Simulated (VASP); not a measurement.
Wanted: the native input for a VASP 6.6.1 run.

* Task: relaxation of cell and atoms
* Functional: PBE
* Potentials or basis: VASP PAW PBE potentials, release 64 (Hg, S)
* Cutoff: 600 eV
* k mesh: 8 × 8 × 8
* Occupations: fermi-dirac, width 0.05 eV
* Spin: no spin polarisation
* Further INCAR settings: ALGO = Normal; EDIFF = 1e-07; IBRION = 2; EDIFFG = -0.005; NSW = 60; ISIF = 3

The structure of HgS lies in POSCAR:

```
HgS
1.0
    0.0000000000      2.9258500000      2.9258500000
    2.9258500000      0.0000000000      2.9258500000
    2.9258500000      2.9258500000      0.0000000000
Hg S
1 1
Direct
    0.0000000000      0.0000000000      0.0000000000
    0.7500000000      0.7500000000      0.7500000000
```

Measurements of this composition are mostly on another form, of space group No. 152.

One way to write it, as run:

INCAR

```
SYSTEM = HgS
  PREC = Accurate
  ENCUT = 600
  EDIFF = 1E-7
  ISMEAR = -1
  SIGMA = 0.05
  LREAL = .False.
  LASPH = .True.
  NELM = 100
  ALGO = Normal
  ISIF = 3
  LWAVE = .False.
  LCHARG = .False.
  GGA = PE
  IBRION = 2
  NSW = 60
  EDIFFG = -0.005
```

KPOINTS

```
regular mesh
0
Gamma
  8 8 8
  0 0 0
```

Potentials or basis: VASP PAW PBE potentials, release 64 (Hg, S).

Command:

```bash
$ cat potpaw_PBE.64/Hg/POTCAR potpaw_PBE.64/S/POTCAR > POTCAR
$ mpirun -np 1 vasp_std > vasp.out
```

It gave:

The relaxed volume is 27.02 Å³/atom and the relaxed cell is a = 4.243 Å, b = 4.243 Å, c = 4.243 Å, α = 60.00°, β = 60.00°, γ = 60.00°. The space group after relaxing (to 0.05 Å) is F-43m (No. 216), the energy gained by relaxing is 26.5 meV/atom and the ionic steps are 3. The pressure after relaxing is 0.0 GPa. The band gap on the k mesh is none (metal or under the smearing width).

It took 2.4 min on 1 thread of AMD EPYC 7R43 64-Core Processor (Zen 3), on a shared host, peak memory 0.16 GiB.
